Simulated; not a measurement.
## Ni3Se2: the effect of Hubbard term

The system is Ni3Se2.

```
CELL_PARAMETERS angstrom
3.01509 1.74076 2.42004
-3.01509 1.74076 2.42004
0.00000 -3.48153 2.42004
ATOMIC_POSITIONS crystal
Se 0.75000 0.75000 0.75000
Se 0.25000 0.25000 0.25000
Ni 0.25000 0.75000 0.50000
Ni 0.75000 0.50000 0.25000
Ni 0.50000 0.25000 0.75000
```

Alike in all runs:

```yaml
Program: an electronic-structure code
Task: projected density of states
Functional: r2SCAN
Potentials_or_basis: built-in PAW
Cutoff: "500 eV (not typed: the program's choice for these potentials)"
k_mesh: 6 × 6 × 6
Occupations: fermi-dirac, width 0.05 eV
Spin: collinear spin, ferromagnetic start
Starting_moments: "[0.0, 0.0, 1.0, 1.0, 1.0] μB"
Hubbard_projectors: ortho-atomic (the default)
Double_counting: fll (the default)
```

| Hubbard term | pressure (GPa) | largest force (eV/Å) |
| --- | --- | --- |
| none | -1.9 | 0.30 |
| Ni d U = 1 eV | ? | ? |
| Ni d U = 2 eV | -2.2 | 0.17 |
| Ni d U = 3 eV | 10.7 | 0.94 |

Question: What does the run with Hubbard term Ni d U = 1 eV give?

Answer: Pressure -2.1 GPa; largest force 0.23 eV/Å.

Worked out: The pressure follows no smooth curve through the other rows. The largest force follows no smooth curve through the other rows.

Caveats: the magnetic or orbital state may not be the lowest; the cell's inner coordinates are idealised or old, which leaves forces on the atoms; the PAW data sets come from PBE, with cores solved anew for the run's functional, which leaves a small shift of forces and pressure; the density of states is complete only up to the lowest level of the last band computed; the starting moments weren't kept.

Time and hardware: 4 timed runs behind this (inputs of 5 atoms) needed 47 s to 7.1 min of wall time each, on 2 threads of Intel Xeon 6975P-C (Granite Rapids). Launch command: `dft run input.yaml --threads 2 --pin off --max-ram 5632MiB --backend cpu --events-out ev --progress --plain --runs-dir out`. The hosts were shared, so the times are rough. The program was a development build.
